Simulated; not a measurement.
# MnPSe3 (R-3): band structure with PBEsol

Aim: the band structure of MnPSe3 with PBEsol.

Program: an electronic-structure code. These are calculated values, not measurements. Logs are shortened: lines on timing, memory, paths and dates and some standing lists are left out, and cuts for length are marked.

**1. The structure**

The structure is trigonal, space group R-3 (No. 148). Conventional cell: a = 6.400 Å, b = 6.400 Å, c = 20.716 Å, α = 90.00°, β = 90.00°, γ = 120.00°. Se (site symmetry 1) has 1 P at 2.19 Å as nearest neighbours. Mn (site symmetry 3) has 6 Se at 2.73 to 2.74 Å as nearest neighbours. P (site symmetry 3) has 3 Se at 2.19 Å and 1 P at 2.22 Å as nearest neighbours.

The cell is a database's computed one.

**2. Band structure, PBEsol, collinear spin, ferromagnetic start**

input.yaml reads:

```yaml
crystal:
  lattice:
    - [3.1997804373, 1.8473940968, 6.9054975756]
    - [-3.1997804373, 1.8473940968, 6.9054975756]
    - [0.0, -3.6947881936, 6.9054975756]
  atoms:
    - { symbol: Se, position: [0.2505862, 0.91106699, 0.58485607] }
    - { symbol: Se, position: [0.91106699, 0.58485607, 0.2505862] }
    - { symbol: Se, position: [0.58485607, 0.2505862, 0.91106699] }
    - { symbol: Se, position: [0.7494138, 0.08893301, 0.41514393] }
    - { symbol: Se, position: [0.08893301, 0.41514393, 0.7494138] }
    - { symbol: Se, position: [0.41514393, 0.7494138, 0.08893301] }
    - { symbol: Mn, position: [0.16761714, 0.16761714, 0.16761714], spin: 4.0 }
    - { symbol: Mn, position: [0.83238286, 0.83238286, 0.83238286], spin: 4.0 }
    - { symbol: P, position: [0.44642061, 0.44642061, 0.44642061] }
    - { symbol: P, position: [0.55357939, 0.55357939, 0.55357939] }
hamiltonian:
  xc: pbesol
  pseudopotentials: { kind: paw }
magnetization:
  spin_polarized: true
kpoints:
  mp_grid: { grid: [5, 5, 5] }
  band_path:
    path:
      - [[0.0, 0.0, 0.0], [0.5, 0.0, 0.0], [0.5, 0.2143797947, -0.2143797947]]
      - [[0.7856202053, 0.5, 0.2143797947], [0.5, 0.5, 0.5], [0.0, 0.0, 0.0], [0.3571898974, 0.0, -0.3571898974]]
      - [[0.6428101026, 0.3571898974, 0.0], [0.5, 0.5, 0.0], [0.6428101026, 0.6428101026, 0.2143797947], [0.5, 0.5, 0.5]]
      - [[0.5, 0.0, 0.0], [0.7856202053, 0.3571898974, 0.3571898974]]
    npoints: 10
scf:
  occupations: { method: fermi_dirac, width: 0.05 }
  n_extra_bands: 25
output:
  forces: true
  stress: true
  eigenvalues: true
  fatbands: true
  write_density: true
  write_potential: true
  elf: true
  volumetric_format: npy
```

Potentials or basis: built-in PAW.

The run is started by

```sh
$ dft run input.yaml --threads 4 --pin off --max-ram 11264MiB --backend cpu --events-out ev --progress --plain --runs-dir out
```

The log of the run:

```text
Warning: RAYON_NUM_THREADS=4 ignored (pool sized by the plan → 4); use --threads N
scf.n_extra_bands = 25 over 68 filled bands (N_el = 136.0): the run solves 93 bands
Engine: dft, aarch64-unknown-linux-gnu
Pseudopotentials: kind: paw
Pseudopotential: Se, paw, valence charge 16, recommended cutoff 420 eV (normal), Se.paw
Pseudopotential: Mn, paw, valence charge 15, recommended cutoff 420 eV (normal), Mn.paw
Pseudopotential: P, paw, valence charge 5, recommended cutoff 420 eV (normal), P.paw
Functional definition: PBEsol
  exchange = pbesol_x
  correlation = pbesol_c
Crystal: 10 atoms, lattice volume = 244.921 Å³
Basis set: ecut = 420 eV, 4769 PW (Γ), exchange–correlation on 108×108×108 points (8 copies of the dense FFT grid, shifted against one another)
Bands: 93, of which v1, the nominal top of the filled ones, is band 68 counted from 1 (67 counted from 0)
Symmetry: 6 space group operations
[... 59 lines left out ...]
  E_aug_tail   = -0.003508  (compensation charges beyond the density's cutoff)
  E_ewald      = -12888.232221
  E_core_change = 6.482195  (= ΣΔE_core)
  E_smearing   = -0.016315  (= −TS)
  E_closure    = -0.000000  (closes the sum)
  Σ components = -41764.708833   (vs F -41764.708833, Δ=0.00e0)
--- Forces (eV/Å), atoms counted from 1 ---
  atom   1  Se    -0.33106952    -0.00116094    -0.15810735
  atom   2  Se     0.16452936     0.28729509    -0.15810735
  atom   3  Se     0.16654016    -0.28613415    -0.15810735
  atom   4  Se     0.33106952     0.00116094     0.15810735
  atom   5  Se    -0.16452936    -0.28729509     0.15810735
  atom   6  Se    -0.16654016     0.28613415     0.15810735
  atom   7  Mn     0.00000000     0.00000000    -0.00639247
  atom   8  Mn    -0.00000000    -0.00000000     0.00639247
  atom   9  P      0.00000000     0.00000000     0.05234088
  atom  10  P     -0.00000000    -0.00000000    -0.05234088
  max |Σ_I F_I| component: 5.67e-17 eV/Å
--- Stress (GPa, compression-positive) ---
       -1.498910      -0.000000      -0.000000
        0.000000      -1.498910       0.000000
       -0.000000       0.000000      -1.434985
  P = ⅓ Tr σ = -1.4776 GPa (-14.776 kbar)
--- Band table (eV; the first three rows and the last of 46) ---
  k-point 0 ↑: bands = ["-73.8632", "-73.8630", "-42.7480", "-42.7480", "-42.7453", "-42.7453", "-42.7217", "-42.7214", "-40.5807", "-40.5806", "-40.5802", "-40.5802", "-40.5802", "-40.5802", "-40.5144", "-40.5142", "-40.5142", "-40.5142", "-40.5141", "-40.5141", "-40.5126", "-40.5126", "-40.5125", "-40.5125", "-40.5121", "-40.5120", "-40.3435", "-40.3433", "-40.3433", "-40.3431", "-40.3431", "-40.3430", "-40.3418", "-40.3417", "-40.3415", "-40.3415", "-40.3415", "-40.3415", "-8.6667", "-7.4872", "-5.8923", "-5.8923", "-5.7348", "-5.7348", "-3.7090", "-1.6360", "0.6690", "1.2203", "1.2203", "1.8939", "1.8939", "2.9837", "3.6631", "3.9013", "3.9013", "3.9333", "3.9333", "4.1778", "4.6241", "4.6241", "4.7524", "4.7524", "4.8852", "4.8852", "4.9991", "5.0469", "5.2799", "6.0888", "6.0888", "6.7338", "6.7338", "7.2663", "7.2663", "8.4874", "8.9040", "9.6721", "9.6721", "10.2031", "11.0736", "11.0736", "11.3159", "11.6963", "12.5866", "12.5866", "12.6629", "12.6629", "13.6287", "13.7767", "15.3017", "15.3017", "15.5184", "15.5184", "15.6700"]
  k-point 1 ↑: bands = ["-73.8632", "-73.8630", "-42.7480", "-42.7478", "-42.7455", "-42.7453", "-42.7217", "-42.7214", "-40.5808", "-40.5807", "-40.5802", "-40.5802", "-40.5801", "-40.5801", "-40.5144", "-40.5142", "-40.5142", "-40.5142", "-40.5141", "-40.5141", "-40.5126", "-40.5126", "-40.5126", "-40.5126", "-40.5121", "-40.5120", "-40.3435", "-40.3433", "-40.3433", "-40.3431", "-40.3431", "-40.3430", "-40.3418", "-40.3417", "-40.3415", "-40.3415", "-40.3415", "-40.3415", "-8.6096", "-7.4476", "-6.0713", "-5.9240", "-5.7999", "-5.7834", "-3.5165", "-1.5708", "0.7866", "1.2428", "1.3984", "1.7092", "2.1473", "3.3519", "3.4940", "3.8075", "3.8600", "3.9560", "4.1352", "4.3083", "4.3808", "4.4425", "4.4642", "4.6046", "4.8028", "4.8735", "4.9242", "5.2441", "5.4006", "5.6372", "5.8902", "6.6476", "6.7603", "6.9473", "7.2603", "9.1358", "9.2120", "9.7117", "9.7411", "10.1751", "10.9547", "11.1076", "11.3526", "11.4046", "12.6019", "12.6150", "12.9130", "13.1249", "13.7997", "14.1531", "14.2731", "14.5727", "14.8739", "15.2339", "15.4218"]
  k-point 2 ↑: bands = ["-73.8632", "-73.8631", "-42.7481", "-42.7473", "-42.7460", "-42.7452", "-42.7216", "-42.7215", "-40.5809", "-40.5809", "-40.5802", "-40.5801", "-40.5800", "-40.5800", "-40.5144", "-40.5143", "-40.5142", "-40.5141", "-40.5141", "-40.5141", "-40.5127", "-40.5126", "-40.5126", "-40.5126", "-40.5120", "-40.5120", "-40.3435", "-40.3433", "-40.3433", "-40.3431", "-40.3431", "-40.3431", "-40.3417", "-40.3416", "-40.3416", "-40.3416", "-40.3415", "-40.3415", "-8.5054", "-7.3771", "-6.3377", "-5.9700", "-5.9160", "-5.8609", "-3.2319", "-1.4573", "0.9952", "1.3316", "1.6038", "1.8432", "2.5932", "2.9628", "3.5604", "3.6342", "3.7230", "3.8588", "3.9112", "4.0236", "4.2874", "4.3783", "4.5583", "4.7244", "4.7782", "4.8028", "4.9377", "5.2196", "5.3316", "5.5798", "5.8918", "6.3945", "6.6803", "7.1689", "7.1918", "9.1748", "9.3459", "9.5072", "9.9736", "10.0251", "10.3078", "11.2822", "11.5152", "11.7257", "12.2774", "12.6116", "13.0434", "13.7637", "13.8048", "14.0950", "14.2197", "14.3813", "14.8772", "14.9714", "15.5858"]
  k-point 22 ↓: bands = ["-69.2695", "-69.2692", "-40.5703", "-40.5703", "-40.5697", "-40.5697", "-40.5696", "-40.5696", "-40.5025", "-40.5024", "-40.5023", "-40.5023", "-40.5022", "-40.5022", "-40.5003", "-40.5003", "-40.5002", "-40.5002", "-40.4998", "-40.4997", "-40.3295", "-40.3293", "-40.3293", "-40.3292", "-40.3291", "-40.3291", "-40.3274", "-40.3274", "-40.3272", "-40.3272", "-40.3272", "-40.3272", "-38.2302", "-38.2299", "-38.2266", "-38.2262", "-38.2057", "-38.2046", "-8.4770", "-7.4399", "-5.9716", "-5.8509", "-5.7064", "-5.6740", "-3.3191", "-1.5223", "1.0663", "1.4842", "1.6150", "1.9321", "2.2757", "3.8589", "4.1839", "4.2687", "4.5336", "4.6859", "4.8081", "5.0712", "5.1408", "5.3145", "5.4030", "5.4913", "5.8279", "8.3559", "8.4367", "8.5926", "8.8790", "8.8934", "8.9464", "8.9853", "9.2870", "9.4498", "9.5537", "9.6483", "9.8081", "10.1002", "10.3700", "10.6547", "11.3218", "11.5084", "12.1378", "12.3800", "13.1903", "13.4201", "13.5713", "13.8919", "14.0505", "14.2538", "14.5474", "14.7782", "15.0217", "15.5791", "15.8226"]
```

bands.tsv:

```text
[... 118 lines left out ...]
```

rho_z.tsv:

```text
# z_ang	rho[e/angstrom^3]	rho_spin[e/angstrom^3]
# format = dft-planar-average/11
# lattice	3.199780437	1.847394097	6.905497576
# lattice	-3.199780437	1.847394097	6.905497576
# lattice	0.000000000	-3.694788194	6.905497576
# sites	10
# site	34	-2.113393511	-0.014888057	12.060515461
# site	34	1.043803320	1.837696497	12.060515461
# site	34	1.069590191	-1.822808440	12.060515461
# site	34	2.113393511	0.014888057	8.655977266
# site	34	-1.043803320	-1.837696497	8.655977266
# site	34	-1.069590191	1.822808440	8.655977266
# site	25	0.000000000	0.000000000	3.472439262
# site	25	0.000000000	-0.000000000	17.244053465
# site	15	0.000000000	-0.000000000	9.248269320
# site	15	0.000000000	0.000000000	11.468223407
0.000000	3.112301e-1	1.760309e-2
0.145034	3.351299e-1	1.872273e-2
0.290067	4.034265e-1	2.231617e-2
0.435101	5.018604e-1	2.907064e-2
0.580135	6.024742e-1	3.994017e-2
0.725168	6.750813e-1	5.552123e-2
[... 46 lines left out ...]
7.541750	4.034265e-1	2.231617e-2
7.686783	3.351299e-1	1.872273e-2
```

Wall time 80 s (4 threads of Arm Neoverse V2, shared host); peak memory 2.1 GiB.

What came out:

```yaml
Free_energy: -41764.7088 eV
Pressure: -1.5 GPa
Largest_force: 0.367 eV/Å
Band_gap_along_the_path: none (metal or under the smearing width)
Net_moment: 9.86 μB per cell
Absolute_moment: 9.86 μB per cell
Site_moments: Se +0.04; Mn +4.28; P +0.03 μB
```

Forces in eV/Å, atoms in the order of the input:
```
Se  -0.331 -0.001 -0.158
Se   0.165  0.287 -0.158
Se   0.167 -0.286 -0.158
Se   0.331  0.001  0.158
Se  -0.165 -0.287  0.158
Se  -0.167  0.286  0.158
Mn   0.000  0.000 -0.006
Mn   0.000  0.000  0.006
P    0.000  0.000  0.052
P    0.000  0.000 -0.052
```

Levels at the corners of the path, in eV from the Fermi level:
Spin up:
```
point  band 69  band 70  band 71  band 72  band 73  band 74  band 75  band 76  band 77  band 78
    Γ    -1.39    -0.75    -0.75    -0.21    -0.21     1.01     1.42     2.19     2.19     2.72
    L    -1.53    -1.08    -0.82    -0.37    -0.19     1.66     1.85     1.93     2.46     2.50
   B1    -1.39    -1.14    -0.78    -0.37    -0.02     1.20     1.63     2.07     2.32     2.61
    B    -1.39    -1.14    -0.78    -0.37    -0.02     1.20     1.63     2.07     2.32     2.61
    Z    -1.41    -0.98    -0.98    -0.23    -0.23     1.37     1.39     2.44     2.44     2.81
    Γ    -1.39    -0.75    -0.75    -0.21    -0.21     1.01     1.42     2.19     2.19     2.72
    X    -1.38    -1.18    -0.61    -0.51     0.03     1.14     1.62     2.07     2.22     2.62
    Q    -1.38    -1.18    -0.61    -0.51     0.03     1.14     1.62     2.07     2.22     2.62
    F    -1.73    -1.20    -0.85    -0.26    -0.14     1.53     1.86     2.13     2.62     2.77
   P1    -1.71    -1.09    -0.89    -0.28    -0.19     1.64     1.85     2.13     2.61     2.72
    Z    -1.41    -0.98    -0.98    -0.23    -0.23     1.37     1.39     2.44     2.44     2.81
    L    -1.53    -1.08    -0.82    -0.37    -0.19     1.66     1.85     1.93     2.46     2.50
    P    -1.71    -1.09    -0.89    -0.28    -0.19     1.64     1.85     2.13     2.61     2.72
```
Spin down:
| point | band 61 | band 62 | band 63 | band 64 | band 65 | band 66 |
| --- | --- | --- | --- | --- | --- | --- |
| Γ | -1.94 | -1.46 | -1.46 | 0.86 | 1.06 | 1.06 |
| L | -1.84 | -1.80 | -1.54 | 0.29 | 0.68 | 1.11 |
| B1 | -1.83 | -1.77 | -1.46 | 0.00 | 0.77 | 0.83 |
| B | -1.83 | -1.77 | -1.46 | 0.00 | 0.77 | 0.83 |
| Z | -1.97 | -1.50 | -1.50 | 0.89 | 1.06 | 1.06 |
| Γ | -1.94 | -1.46 | -1.46 | 0.86 | 1.06 | 1.06 |
| X | -1.78 | -1.75 | -1.41 | -0.05 | 0.74 | 0.83 |
| Q | -1.78 | -1.75 | -1.41 | -0.05 | 0.74 | 0.83 |
| F | -1.85 | -1.76 | -1.62 | 0.29 | 0.68 | 1.14 |
| P1 | -1.89 | -1.78 | -1.67 | 0.35 | 0.71 | 1.14 |
| Z | -1.97 | -1.50 | -1.50 | 0.89 | 1.06 | 1.06 |
| L | -1.84 | -1.80 | -1.54 | 0.29 | 0.68 | 1.11 |
| P | -1.89 | -1.78 | -1.67 | 0.35 | 0.71 | 1.14 |

Caveat: the magnetic or orbital state may not be the lowest; semilocal functionals often make such compounds metallic where correlation or magnetic order opens a gap, which also shifts bond lengths; only a ferromagnetic start was run, and an antiferromagnetic order may lie lower in energy; the PAW data sets come from PBE, with cores solved anew for the run's functional, which leaves a small shift of forces and pressure.

**3. The reference run**

An earlier run on the cell as given: functional PBEsol; potentials or basis built-in PAW; cutoff 420 eV (not typed: the program's choice for these potentials); k mesh 5 × 5 × 5; occupations fermi-dirac, width 0.05 eV; collinear spin, ferromagnetic start; starting moments [0.0, 0.0, 0.0, 0.0, 0.0, 0.0, 4.0, 4.0, 0.0, 0.0] μB.

- Pressure: -1.5 GPa
- Largest force: 0.367 eV/Å
- Band gap on the k mesh: 0.06 eV, indirect (least direct gap 0.08 eV)
- Net moment: 9.86 μB per cell
- Absolute moment: 9.86 μB per cell
- Site moments: Se +0.04; Mn +4.28; P +0.03 μB
